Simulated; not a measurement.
A surface is cut from this relaxed crystal of CdTe:

Space group P6_3mc (No. 186). a = 4.584 Å, b = 4.584 Å, c = 7.519 Å, α = 90.00°, β = 90.00°, γ = 120.00°
| atom | site | symmetry | x | y | z |
| --- | --- | --- | --- | --- | --- |
| Cd | 2b | 3m. | 0.3333 | 0.6667 | 0.0003 |
| Te | 2b | 3m. | 0.3333 | 0.6667 | 0.3747 |

Miller indices refer to the conventional cell of P6_3mc (No. 186), a = 4.584 Å, b = 4.584 Å, c = 7.519 Å, α = 90.00°, β = 90.00°, γ = 120.00°. The bulk's gap is 0.68 eV.

The (001) slab of 8 planes, 12.2 Å thick with 15 Å of vacuum as cut; outer planes Cd (top) and Te (bottom).

Theory: DFT PBEsol, scalar-relativistic, plane waves, PAW. Cutoff 420 eV; k points 6×6×1 on the computed 8-atom cell (Γ-centred); Gaussian smearing, width 0.05 eV; no spin polarisation. The cell repeats along c with a dipole correction in the vacuum.

This cut of an insulator is polar or leaves open shells, so the slab is metallic here; real surfaces compensate by reconstruction or adsorbates. The slab's middle planes relax by over 3 % too, so it holds no bulk-like region.

With the atoms at the bulk's places:

| Quantity | Value |
| --- | --- |
| Surface energy (mean of both faces) | 0.74 J/m² |
| Gap of the slab on the mesh | none (metal or semimetal) |
| Work function | 2.88 eV (top), 6.09 eV (bottom) |
| Dipole of the slab along +c, per cell | 0.32 e·Å |

(1) What changes when all atoms relax within this surface cell and its symmetry?

Spin-orbit coupling is left out, which matters for the bands of heavy elements. Gaps are read on the k points sampled, so a band crossing between them can be missed.

## Answers

(1) The energy falls by 0.068 J/m² a face, and the largest move is 0.27 Å.

| Property | Result |
| --- | --- |
| Surface energy (mean of both faces) | 0.67 J/m² |
| Gap of the slab on the mesh | none (metal or semimetal) |
| Work function | 2.56 eV (top), 6.08 eV (bottom) |
| Dipole of the slab along +c, per cell | 0.35 e·Å |

```tsv
plane (bottom to top)	atoms	spacing to next, bulk (Å)	relaxed (Å)	change (%)
1	Te	0.944	0.871	-7.8
2	Cd	2.815	2.963	+5.3
3	Te	0.944	0.786	-16.7
4	Cd	2.815	2.962	+5.2
5	Te	0.944	0.799	-15.4
6	Cd	2.815	2.991	+6.3
7	Te	0.944	0.541	-42.7
8	Cd
```

The reference crystal is the wurtzite form of CdTe, which isn't its usual structure.

Wall-clock times, where recorded: PBEsol cell relaxation (4 atoms), 16 s on 4 threads of AMD EPYC 9R45 (Zen 5); PBEsol single point (2 runs, 4 to 8 atoms), 66 s to 1.7 min each on one thread of Intel Xeon at 2.5 GHz (Skylake/Cascade Lake); PBEsol relaxation (8 atoms), 3.2 min on one thread of Intel Xeon at 2.5 GHz (Skylake/Cascade Lake). Launch command of the longest: `dft run input.yaml --threads 1 --pin off --max-ram 2560MiB --backend cpu --events-out ev --progress --plain --runs-dir out`. Each time covers all that its run computed. The hosts were shared, so the times are rough. The program was a development build.
